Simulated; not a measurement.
# Cu2O (Cuprite) (Pn-3m): further runs, part 2 of 2

Earlier steps stand in the parts before.

## 3. Relaxation of cell and atoms, r2SCAN+U

input.yaml

```yaml
crystal:
  lattice:
    - [4.26, 0.0, 0.0]
    - [0.0, 4.26, 0.0]
    - [0.0, 0.0, 4.26]
  atoms:
    - { symbol: Cu, position: [0.75, 0.25, 0.75] }
    - { symbol: Cu, position: [0.75, 0.75, 0.25] }
    - { symbol: Cu, position: [0.25, 0.75, 0.75] }
    - { symbol: Cu, position: [0.25, 0.25, 0.25] }
    - { symbol: O, position: [0.5, 0.5, 0.5] }
    - { symbol: O, position: [0.0, 0.0, 0.0] }
hamiltonian:
  xc: r2scan
  pseudopotentials: { kind: paw }
  hubbard: { sites: [{ species: Cu, l: d, u_eff: 3.0 }] }
kpoints:
  mp_grid: { grid: [6, 6, 6] }
scf:
  occupations: { method: fermi_dirac, width: 0.05 }
output:
  forces: true
  stress: true
  write_density: true
  write_potential: true
  elf: true
  volumetric_format: npy
relax:
  f_tol: 0.01
  max_steps: 40
  cell: { stress_tol: 0.05 }
```

Potentials or basis: built-in PAW.

Command:

```sh
dft run input.yaml --threads 2 --pin off --max-ram 5120MiB --backend cpu --events-out ev --progress --plain --runs-dir out
```

Output:

```text
Warning: RAYON_NUM_THREADS=2 ignored (pool sized by the plan → 2); use --threads N
Cu: projections on atomic orbitals take those of the free atom [Ne] 3s2 3p6 3d10 4s1, of charge +0.00 (hamiltonian.pseudopotentials.projection_atoms); the dataset's partial waves leave at most 2.0e-6 of an orbital's norm unspanned inside its sphere
O: projections on atomic orbitals take those of the free atom [He] 2s2 2p4, of charge +0.00 (hamiltonian.pseudopotentials.projection_atoms); the dataset's partial waves leave at most 1.9e-8 of an orbital's norm unspanned inside its sphere
Engine: dft, x86_64-unknown-linux-gnu
Pseudopotentials: kind: paw
Pseudopotential: Cu, paw, valence charge 19, recommended cutoff 500 eV (meta_gga), Cu.paw
Pseudopotential: O, paw, valence charge 6, recommended cutoff 500 eV (meta_gga), O.paw
Functional definition: r2SCAN
  parameter k0 = 0.174
  parameter k1 = 0.065
  parameter a1 = 4.9479
  exchange = r2scan_x(k0 = k0, k1 = k1, a1 = a1)
  correlation = r2scan_c
Crystal: 6 atoms, lattice volume = 77.309 Å³
Basis set: ecut = 500 eV, 1935 PW (Γ), exchange–correlation on 128×128×128 points (64 copies of the dense FFT grid, shifted against one another)
Bands: 53, of which v1, the nominal top of the filled ones, is band 44 counted from 1 (43 counted from 0)
Symmetry: 48 space group operations
Space group: Pn-3m (ITA 224), of the structure as read, at distance tolerance 4.3e-5 Å
k-points: 20 of 216
Non-local potential: Cu, projectors of the file, l = 0: 3, l = 1: 2, l = 2: 3, l = 3: 1
Non-local potential: O, projectors of the file, l = 0: 2, l = 1: 2, l = 2: 1
[... 85 lines left out ...]
  Σ components = -27658.187904   (vs F -27658.187904, Δ=0.00e0)
--- Forces (eV/Å), atoms counted from 1 ---
  atom   1  Cu    -0.00000000    -0.00000000     0.00000000
  atom   2  Cu     0.00000000    -0.00000000    -0.00000000
  atom   3  Cu     0.00000000    -0.00000000     0.00000000
  atom   4  Cu    -0.00000000     0.00000000     0.00000000
  atom   5  O      0.00000000     0.00000000     0.00000000
  atom   6  O     -0.00000000    -0.00000000    -0.00000000
  max |Σ_I F_I| component: 3.06e-29 eV/Å
--- Stress (GPa, compression-positive) ---
        0.004122      -0.000000       0.000000
       -0.000000       0.004122      -0.000000
        0.000000      -0.000000       0.004122
  P = ⅓ Tr σ = 0.0041 GPa (0.041 kbar)
--- Band table (eV; the first three rows and the last of 20) ---
  k-point 0: bands = ["-104.7687", "-104.7678", "-104.7678", "-104.7678", "-60.7087", "-60.6942", "-60.6942", "-60.6942", "-60.5967", "-60.5967", "-60.5892", "-60.5892", "-60.5892", "-60.5857", "-60.5857", "-60.5857", "-10.6418", "-9.8573", "2.9118", "2.9118", "2.9118", "5.5593", "5.7210", "5.7210", "5.7210", "6.4000", "6.4000", "6.6922", "6.6922", "6.6922", "7.4283", "7.4283", "7.6377", "7.6377", "7.6377", "7.7066", "7.7066", "7.7066", "7.8718", "7.8718", "7.8718", "10.1793", "10.1793", "10.1793", "11.1359", "12.2570", "12.2570", "19.1493", "19.1493", "19.1493", "20.4496", "20.4496", "20.4496"]
  k-point 1: bands = ["-104.7686", "-104.7679", "-104.7677", "-104.7677", "-60.7078", "-60.6952", "-60.6942", "-60.6942", "-60.5962", "-60.5960", "-60.5897", "-60.5890", "-60.5890", "-60.5865", "-60.5859", "-60.5859", "-10.5906", "-9.9117", "3.0123", "3.0256", "3.0256", "5.0926", "5.3197", "5.3197", "5.8965", "6.4515", "6.6538", "6.7121", "6.9005", "6.9005", "7.4422", "7.4484", "7.5916", "7.6242", "7.6589", "7.6589", "7.7426", "7.8235", "7.8235", "7.9148", "7.9148", "9.3903", "10.1114", "10.1114", "11.4166", "12.6815", "13.0422", "18.6585", "19.0138", "19.0138", "19.1156", "19.8748", "19.8748"]
  k-point 2: bands = ["-104.7684", "-104.7680", "-104.7674", "-104.7674", "-60.7052", "-60.6979", "-60.6942", "-60.6942", "-60.5950", "-60.5940", "-60.5912", "-60.5887", "-60.5887", "-60.5885", "-60.5864", "-60.5864", "-10.4499", "-10.0585", "3.3070", "3.3419", "3.3419", "4.4007", "4.6586", "4.6586", "6.2600", "6.6104", "6.7410", "6.9369", "7.1353", "7.1353", "7.2567", "7.4626", "7.4901", "7.5034", "7.5828", "7.5828", "7.6584", "7.7925", "7.7925", "8.3088", "8.3789", "8.3789", "9.9325", "9.9325", "12.1555", "13.6065", "13.7724", "17.1128", "18.7449", "18.7449", "18.8455", "19.1167", "19.1167"]
  k-point 19: bands = ["-104.7689", "-104.7689", "-104.7689", "-104.7687", "-60.7092", "-60.6941", "-60.6941", "-60.6941", "-60.5958", "-60.5958", "-60.5958", "-60.5862", "-60.5862", "-60.5860", "-60.5860", "-60.5860", "-10.5037", "-9.9297", "3.0693", "3.0693", "3.0693", "4.8652", "4.8652", "4.8652", "6.4599", "6.4599", "6.4599", "6.9380", "6.9380", "7.1231", "7.1231", "7.1231", "7.6122", "7.6122", "7.6122", "7.7161", "7.7161", "7.7161", "7.8151", "7.8151", "9.1471", "9.4870", "9.4870", "9.4870", "13.4696", "13.4696", "13.4696", "15.9251", "15.9251", "15.9251", "18.2737", "18.9331", "25.2383"]
Occupation matrices written to <dir>
--- Relaxed structure (3 steps of the walk, 3 accepted, 1 SCFs on fresh bases) ---
  F+E_penalty+E_count = -27658.18790402 eV   max|allowed force component| = 1.561e-17 eV/Å   (the final SCF, on the basis selected at the relaxed cell)
  cell:  # Å, volume = 77.6410 Å³
    - [4.266094136932136, -1.5648180798146291e-34, 2.407412430484045e-35]
    - [-1.4845709987984942e-34, 4.266094136932136, 4.012354050806741e-36]
    - [2.407412430484045e-35, 4.012354050806741e-36, 4.266094136932136]
  atoms:
    - { symbol: Cu, position: [0.75, 0.25, 0.75] }
    - { symbol: Cu, position: [0.75, 0.75, 0.25] }
    - { symbol: Cu, position: [0.25, 0.75, 0.75] }
    - { symbol: Cu, position: [0.25, 0.25, 0.25] }
    - { symbol: O, position: [0.5, 0.5, 0.5] }
    - { symbol: O, position: [-8.805476722904565e-36, -1.8211884308514314e-35, -1.3433870755250223e-35] }
```

v_z.tsv:

```text
# z_ang	v_es[eV]	v_tot[eV]
# format = dft-planar-average/11
# xc	r2scan
# density_cutoff_ev	2000
# datasets	Cu=:simpson_from_first_knot:soft:shift=0	O=:simpson_from_first_knot:soft:shift=0
# lattice	4.266094137	-0.000000000	0.000000000
# lattice	-0.000000000	4.266094137	0.000000000
# lattice	0.000000000	0.000000000	4.266094137
# sites	6
# site	29	3.199570603	1.066523534	3.199570603
# site	29	3.199570603	3.199570603	1.066523534
# site	29	1.066523534	3.199570603	3.199570603
# site	29	1.066523534	1.066523534	1.066523534
# site	8	2.133047068	2.133047068	2.133047068
# site	8	-0.000000000	-0.000000000	-0.000000000
0.000000	8.658569e0	-1.568140e0
0.133315	8.584535e0	-1.694479e0
0.266631	8.125530e0	-2.307900e0
0.399946	7.064081e0	-3.529397e0
0.533262	5.635494e0	-5.143429e0
0.666577	4.180291e0	-6.886585e0
[... 24 lines left out ...]
3.999463	8.125530e0	-2.307900e0
4.132779	8.584535e0	-1.694479e0
```

Run time: 21 s. Hardware: 2 threads of Intel Xeon at 2.60GHz (Ice Lake), shared host; peak memory 0.67 GiB.

What came out:

```yaml
Free_energy: -27658.1879 eV
Relaxed_volume: 12.94 Å³/atom
Relaxed_cell: a = 4.266 Å, b = 4.266 Å, c = 4.266 Å, α = 90.00°, β = 90.00°, γ = 90.00°
Space_group_after_relaxing_to_0.05_Å: Pn-3m (No. 224)
Energy_gained_by_relaxing: 0.1 meV/atom
Ionic_steps: 4
Pressure_after_relaxing: 0.0 GPa
Band_gap_on_the_k_mesh: 0.96 eV, direct
```

Step by step:
```csv
step,energy change (eV),largest force (eV/Å),volume (Å³)
1,0.0000,0.0000,77.31
2,-0.0003,0.0000,77.46
3,-0.0003,0.0000,77.64
4,-0.0005,0.0000,77.64
```

Final structure:
```xyz
6
Lattice="4.2661 0.0000 0.0000 0.0000 4.2661 0.0000 0.0000 0.0000 4.2661" Properties=species:S:1:pos:R:3 pbc="T T T"
Cu    3.1996    1.0665    3.1996
Cu    3.1996    3.1996    1.0665
Cu    1.0665    3.1996    3.1996
Cu    1.0665    1.0665    1.0665
O     2.1330    2.1330    2.1330
O     0.0000    0.0000    0.0000
```

Levels at points of the mesh, in eV from the valence-band top:
| k point | band 40 | band 41 | band 42 | band 43 | band 44 | band 45 | band 46 | band 47 | band 48 | band 49 |
| --- | --- | --- | --- | --- | --- | --- | --- | --- | --- | --- |
| (0.00, 0.00, 0.00) | -2.31 | -2.31 | 0.00 | 0.00 | 0.00 | 0.96 | 2.08 | 2.08 | 8.97 | 8.97 |
| (0.00, 0.00, -0.50) | -2.40 | -1.53 | -1.53 | -0.38 | -0.38 | 2.89 | 2.89 | 5.11 | 5.11 | 8.43 |
| (0.00, -0.50, -0.50) | -1.89 | -1.56 | -1.56 | -0.67 | -0.67 | 2.68 | 2.68 | 4.61 | 4.61 | 7.79 |
| (-0.50, -0.50, -0.50) | -2.36 | -1.03 | -0.69 | -0.69 | -0.69 | 3.29 | 3.29 | 3.29 | 5.75 | 5.75 |

Eigenvalues of the final occupation matrices:
| site | spin | trace | eigenvalues |
| --- | --- | --- | --- |
| site 1 | 1 | 4.86 | 0.87 1.00 1.00 1.00 1.00 |
| site 2 | 1 | 4.86 | 0.87 1.00 1.00 1.00 1.00 |
| site 3 | 1 | 4.86 | 0.87 1.00 1.00 1.00 1.00 |
| site 4 | 1 | 4.86 | 0.87 1.00 1.00 1.00 1.00 |

Caveat: the plane-wave basis is chosen anew once the cell has moved, so the energies of steps on either side of that aren't comparable; the PAW data sets come from PBE, with cores solved anew for the run's functional, which leaves a small shift of forces and pressure. Zero-point motion and thermal expansion aren't in these numbers.

## 4. Single point, HSE03

Edit input.yaml of step 3 so:

```diff
@@ -13,7 +13,6 @@
 hamiltonian:
-  xc: r2scan
+  xc: { exchange: pbe, correlation: pbe, exx: { coeff: 0.25, omega: 0.3 } }
   pseudopotentials: { kind: paw }
-  hubbard: { sites: [{ species: Cu, l: d, u_eff: 3.0 }] }
 kpoints:
-  mp_grid: { grid: [6, 6, 6] }
+  mp_grid: { grid: [4, 4, 4] }
 scf:
@@ -23,9 +22,2 @@
   stress: true
-  write_density: true
-  write_potential: true
-  elf: true
-  volumetric_format: npy
-relax:
-  f_tol: 0.01
-  max_steps: 40
-  cell: { stress_tol: 0.05 }
+  eigenvalues: true
```

Command:

```sh
dft run input.yaml --threads 2 --pin off --max-ram 5632MiB --backend cpu --events-out ev --progress --plain --runs-dir out
```

Run time: 30 s. Hardware: 2 threads of AMD EPYC 7B13 (Zen 3), shared host; peak memory 1.3 GiB.

Results (log left out):

```yaml
Free_energy: -27628.9153 eV
Pressure: 2.0 GPa
Band_gap_on_the_k_mesh: 1.76 eV, direct
```

Levels at points of the mesh, in eV from the valence-band top:
| k point | band 42 | band 43 | band 44 | band 45 | band 46 | band 47 |
| --- | --- | --- | --- | --- | --- | --- |
| (0.00, 0.00, 0.00) | 0.00 | 0.00 | 0.00 | 1.76 | 2.30 | 2.30 |
| (0.00, 0.00, -0.50) | -1.70 | -0.32 | -0.32 | 3.56 | 3.56 | 5.41 |
| (0.00, -0.50, -0.50) | -1.73 | -0.68 | -0.68 | 3.14 | 3.14 | 5.23 |
| (-0.50, -0.50, -0.50) | -0.76 | -0.76 | -0.76 | 3.61 | 3.61 | 3.61 |

Caveat: the pressure holds a Pulay correction of +0.4 GPa for the finite cutoff; the PAW data sets come from PBE, with cores solved anew for the run's functional, which leaves a small shift of forces and pressure; the thresholds are loose for stress.

## 5. Overview

```csv
task,level,U,cell,k mesh,cutoff (eV),hubbard projectors,double counting,gap on the mesh (eV),pressure (GPa),relaxed volume (Å³/atom)
relaxation of cell and atoms,PBE+D3(BJ),-,relaxed,6 × 6 × 6,420,-,-,0.55,0.0,12.81
relaxation of cell and atoms,r2SCAN+U,Cu d U = 3 eV,relaxed,6 × 6 × 6,500,ortho-atomic (the default),fll (the default),0.96,0.0,12.94
single point,HSE03,-,as given,4 × 4 × 4,420,-,-,1.76,2.0,-
```

Alike in all rows: potentials or basis built-in PAW; no spin polarisation; smearing fermi-dirac 0.05 eV.

Caveats: the plane-wave basis is chosen anew once the cell has moved, so the energies of steps on either side of that aren't comparable (some runs); the PAW data sets come from PBE, with cores solved anew for the run's functional, which leaves a small shift of forces and pressure (some runs); the thresholds are loose for stress (some runs).

Total energies depend on the potentials used, so only differences within one code and one set of settings carry meaning.

## 6. How close it comes

Step 4. Against the measured gap of Cu2O, 2.17 eV (direct; quoted in “Importance of surface oxygen vacancies for ultrafast hot carrier relaxation and transport in Cu2O”, 2021, arxiv:2103.03167), the calculated 1.76 eV is off by -0.41 eV. The value is that of HSE03, without temperature or zero-point motion.
